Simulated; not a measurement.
Space group Pm-3m (No. 221). a = 4.123 Å, b = 4.123 Å, c = 4.123 Å, α = 90.00°, β = 90.00°, γ = 90.00°
| atom | site | symmetry | x | y | z |
| --- | --- | --- | --- | --- | --- |
| Sn | 1b | m-3m | 0.5000 | 0.5000 | 0.5000 |
| Pb | 1a | m-3m | 0.0000 | 0.0000 | 0.0000 |
| O | 3c | 4/mm.m | 0.5000 | 0.5000 | 0.0000 |

Equation of state of this SnPbO$_{3}$ structure (not necessarily the ground state), with shape and atoms relaxed at each volume where symmetry leaves them free. The calculation used an electronic-structure code, DFT PBE, scalar-relativistic, plane waves, PAW.

Plane waves to 420 eV, a k mesh through Γ of 8×8×8 on the computed 5-atom cell and Gaussian smearing (0.02 eV); no spin polarisation.

```tsv
V (Å³/atom)	E − E(largest V) (meV/atom)	P (GPa)	gap on mesh (eV)
12.339	64.75	25.37	2.69
12.760	9.11	17.27	2.27
13.180	-27.03	10.48	1.83
13.601	-46.80	4.77	1.42
14.022	-52.88	-0.02	1.04
14.442	-47.44	-4.03	0.69
14.863	-32.34	-7.38	0.36
15.424	0.00	-10.89	0.00
```

Problem. Fit a third-order Birch–Murnaghan equation, E = E0 + (9V0B0/16)·[(x − 1)³B0' + (x − 1)²(6 − 4x)] with x = (V0/V)^(2/3), to E(V).

Solution. V0 = 14.02 Å³/atom, B0 = 145 GPa, B0' = 4.9.

Spin-orbit coupling is left out, which matters for the bands of heavy elements.

It was relaxed from a Materials Project cell.

One of the runs behind this, the PBE cell relaxation (5 atoms in its input), needed 24 s of wall time on one thread of Intel Xeon Platinum 8175M (Skylake/Cascade Lake), with a peak memory of 0.45 GiB. Command: `dft run input.yaml --threads 1 --pin off --max-ram 2560MiB --backend cpu --events-out ev --progress --plain --runs-dir out`. The host was shared, so the time is rough. The program was a development build.
